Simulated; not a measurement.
# Strain response of CaPb3

Level of theory: DFT PBEsol, scalar-relativistic, plane waves, PAW. (420 eV cutoff, 12×12×12 k-mesh, Gaussian smearing of 0.10 eV, no spin polarisation)

Starting point, cell and atoms relaxed:

```
CELL_PARAMETERS angstrom
4.86150 0.00000 0.00000
0.00000 4.86150 0.00000
0.00000 0.00000 4.86150
ATOMIC_POSITIONS crystal
Ca 0.00000 0.00000 0.00000
Pb 0.00000 0.50000 0.50000
Pb 0.50000 0.00000 0.50000
Pb 0.50000 0.50000 0.00000
```

Deformation: uniaxial strain along c, with the lengths of a and b and the atoms relaxed and the angles held, all within the symmetry that the strain leaves. Energies are extrapolated to zero smearing.

Spin–orbit coupling is left out, which can shift energies with elements as heavy as these.

| strain (%) | ΔE (meV/atom) | a (Å) | b (Å) | c (Å) |
| --- | --- | --- | --- | --- |
| -6.0 | 14.5 | 4.976 | 4.976 | 4.570 |
| -4.0 | 6.5 | 4.934 | 4.934 | 4.667 |
| -2.0 | 1.6 | 4.896 | 4.896 | 4.764 |
| +0.0 | 0.0 | 4.862 | 4.862 | 4.862 |
| +2.0 | 1.5 | 4.830 | 4.830 | 4.959 |
| +4.0 | 5.9 | 4.800 | 4.800 | 5.056 |
| +6.0 | 12.7 | 4.771 | 4.771 | 5.153 |

(1) What stiffness (1/V) d²E/dε² at zero strain does a cubic fit over all points give?

(2) How does the free axis a answer a small strain?

Results:

(1) A cubic fit gives (1/V) d²E/dε² = 42 GPa at zero strain (Young's modulus along this axis, angles held).

(2) Between the innermost points its strain is -0.34 times the applied one.

Wall-clock times with 4 atoms in the input, where recorded: PBEsol single point, 14 s on one thread of Arm Neoverse V2; PBEsol cell relaxation (6 runs), 2.3 to 2.5 min each on one thread of Arm Neoverse V1. Launch command: `dft run input.yaml --threads 1 --pin off --max-ram 2560MiB --backend cpu --events-out ev --progress --plain --runs-dir out`. Each time covers all that its run computed. The hosts were shared, so the times are rough. The program was a development build.
